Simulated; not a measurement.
TiSi under changes of volume

One of the cells (14.630 Å³/atom); the others are scaled copies at fixed shape and fractional positions:

```xyz
2
Lattice="1.8162 -2.1176 0.0000 1.8162 2.1176 0.0000 0.0000 0.0000 3.8039" Properties=species:S:1:pos:R:3 pbc="T T T"
Ti    1.8162    0.0000    0.0000
Si    0.0000    0.0000    1.9020
```

The cell comes from a database or a generator and needn't be the stable form of this composition.

* Program: an electronic-structure code
* Functional: PBE
* Potentials or basis: built-in PAW
* Cutoff: 420 eV (not typed: the program's choice for these potentials)
* k mesh: 10 × 10 × 7
* Occupations: fermi-dirac, width 0.05 eV
* Spin: no spin polarisation

```tsv
volume (Å³/atom)	energy over the lowest point (meV/atom)	pressure (GPa)
13.752	25.36	9.6
14.045	10.98	6.1
14.337	2.70	3.0
14.630	0.00	0.1
14.922	2.35	-2.6
15.215	?	?
15.508	20.26	-7.1
```

What does the run at 15.215 Å³/atom give?

Energy over the lowest point 9.25 meV/atom; pressure -4.9 GPa.

Worked out: A Birch-Murnaghan fit of order 3 (a polynomial in V^(-2/3)) to the other rows has its minimum at 14.64 Å³/atom with B0 = V·E''(V) = 137 GPa and B' = 3.9 at fixed shape and positions, which overstates the stiffness. It gives 9.23 meV/atom at 15.215 Å³/atom, against the run's 9.25, and -dE/dV = -4.9 GPa, against -4.9.

Energies are extrapolated to zero smearing.

Run times: 7 timed runs behind this (PBE single point; inputs of 2 atoms) took 1.4 to 1.9 s of wall time each (median 1.9 s), on 2 threads of Arm Neoverse V1. Launch command: `dft run input.yaml --threads 2 --pin off --max-ram 5632MiB --backend cpu --events-out ev --progress --plain --runs-dir out`. The hosts were shared, so the times are rough. The program was a development build.
